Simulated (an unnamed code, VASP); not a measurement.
This is a calculation of HgS (Metacinnabar) for the unnamed code.

input.yaml

```yaml
crystal:
  lattice:
    - [0.0, 2.92585, 2.92585]
    - [2.92585, 0.0, 2.92585]
    - [2.92585, 2.92585, 0.0]
  atoms:
    - { symbol: Hg, position: [0.005554, -0.000657, -0.008666] }
    - { symbol: S, position: [0.745042, 0.746467, 0.760357] }
hamiltonian:
  xc: pbe
  pseudopotentials: { kind: paw }
kpoints:
  mp_grid: { grid: [8, 8, 8] }
scf:
  occupations: { method: fermi_dirac, width: 0.05 }
output:
  forces: true
  stress: true
  eigenvalues: true
```

Potentials or basis: unnamed-code PAW.

The run is started by

```bash
$ dft run input.yaml --threads 1 --pin off --max-ram 3584MiB --backend cpu --events-out ev --progress --plain --runs-dir out
```

Problem. Translate it to VASP 6.6.1. Potentials there: VASP PAW PBE potentials, release 64 (Hg, S).

Solution. As run (the cutoff follows the program's own potentials):

Contents of INCAR:

```
  PREC = Accurate
  ENCUT = 520
  EDIFF = 1E-7
  ISMEAR = -1
  SIGMA = 0.05
  LREAL = False
  LASPH = True
  NELM = 80
  ALGO = Normal
  ISIF = 2
  LWAVE = False
  LCHARG = False
  GGA = PE
  NBANDS = 16
```

The input KPOINTS:

```
Automatic mesh
0
Gamma
  8 8 8
```

Contents of POSCAR:

```
HgS
1.0
    0.0000000000      2.9258500000      2.9258500000
    2.9258500000      0.0000000000      2.9258500000
    2.9258500000      2.9258500000      0.0000000000
Hg S
1 1
Direct
    0.0055540000     -0.0006570000     -0.0086660000
    0.7450420000      0.7464670000      0.7603570000
```

Potentials or basis: VASP PAW PBE potentials, release 64 (Hg, S).

Launch:

```sh
$ cat potpaw_PBE.64/Hg/POTCAR potpaw_PBE.64/S/POTCAR > POTCAR
$ mpirun -np 1 vasp_std > vasp.out
```

Both were run:

|  | VASP | unnamed code | unnamed code less VASP |
| --- | --- | --- | --- |
| gap on the k mesh at the Fermi level (eV) | none | none | - |
| pressure (GPa) | 4.7 | 4.3 | -0.33 |
| largest component of the traceless stress (GPa) | 0.88 | 0.84 | -0.032 |
| rms of the force components (eV/Å) | 0.114 | 0.110 | -0.0041 |

Atom by atom the forces differ by 0.004 eV/Å (rms over components). A gap of «none» marks a metal or a gap that the smearing closes. The two sets of potentials don't hold the same shells in valence.

The runs have no spin-orbit coupling, so splittings on Hg are missing.

How long it took:

- unnamed code: 9.6 s of wall time on 1 thread of an Intel Xeon at 2.3 GHz, started by `dft run input.yaml --threads 1 --pin off --max-ram 3584MiB --backend cpu --events-out ev --progress --plain --runs-dir out`.

Each run was timed once on a host shared with other jobs, which can slow it. A time includes anything else that the run computed. The unnamed code was a development build. These times show the scale of the cost.
